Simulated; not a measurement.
## BaC2: convergence with k mesh

Input of the first run (k mesh 2 × 2 × 3); the others differ in this setting and in those tied to it:

File input.yaml:

```yaml
crystal:
  lattice:
    - [-2.203521, 2.203521, 3.634493]
    - [2.203521, -2.203521, 3.634493]
    - [2.203521, 2.203521, -3.634493]
  atoms:
    - { symbol: Ba, position: [0.007244, -0.01591, -0.000355] }
    - { symbol: C, position: [0.402906, 0.412418, -0.001363] }
    - { symbol: C, position: [0.579702, 0.586878, 0.003364] }
hamiltonian:
  xc: r2scan
  pseudopotentials: { kind: paw }
kpoints:
  mp_grid: { grid: [2, 2, 3] }
scf:
  occupations: { method: gaussian, width: 0.1 }
output:
  forces: true
  stress: true
  eigenvalues: true
```

Potentials or basis: built-in PAW.

Run with:

```bash
$ dft run input.yaml --threads 2 --pin off --max-ram 5632MiB --backend cpu --events-out ev --progress --plain --runs-dir out
```

The cell isn't the ideal one: atoms moved at random, drawn with an rms of 0.05 Å.

The cell comes from a database or a generator and needn't be the stable form of this composition.

Hardware: 2 threads of Arm Neoverse V1 (shared host).

```
      k mesh  energy less the tightest run, at zero smearing (meV/atom)  pressure (GPa)  largest force (eV/Å)  gap on the mesh (eV)  SCF cycles  CPU time (s)  peak memory (GiB)
   2 × 2 × 3                                                      16.06           -0.61                 0.421                 1.956           8           7.8               0.49
   3 × 3 × 3                                                       0.99           -0.89                 0.351                 2.353           7           8.8                0.5
   4 × 4 × 4                                                       0.08           -0.90                 0.337                 1.975           7            13               0.55
   4 × 4 × 5                                                       0.04           -0.90                 0.337                 1.975           7            15               0.55
   5 × 5 × 6                                                       0.00           -0.90                 0.336                 1.995           7            23               0.58
   6 × 6 × 8                                                       0.00           -0.90                 0.335                 1.975           7            39               0.64
  8 × 8 × 10                                                       0.00           -0.90                 0.335                 1.975           7            82               0.84
10 × 10 × 12                                                       0.00           -0.90                 0.335                 1.975           7           150                1.1
12 × 12 × 14                                                       0.00           -0.90                 0.335                 1.972           7           240                1.6
```

Against the tightest run, the energy stays within 1 meV/atom from 3 × 3 × 3 on; the pressure stays within 0.1 GPa from 3 × 3 × 3 on; the largest force stays within 0.005 eV/Å from 4 × 4 × 4 on; the gap on the mesh stays within 0.01 eV from 6 × 6 × 8 on. Meshes of other sizes hit other points, so gaps and Fermi surfaces needn't settle smoothly. The tightest run that finished is the yardstick and may itself not be fully converged.

Caveat, for the tightest run too: spin-orbit coupling is left out, which moves the levels of the heavy elements; the PAW data sets come from PBE, with cores solved anew for the run's functional, which leaves a small shift of forces and pressure.
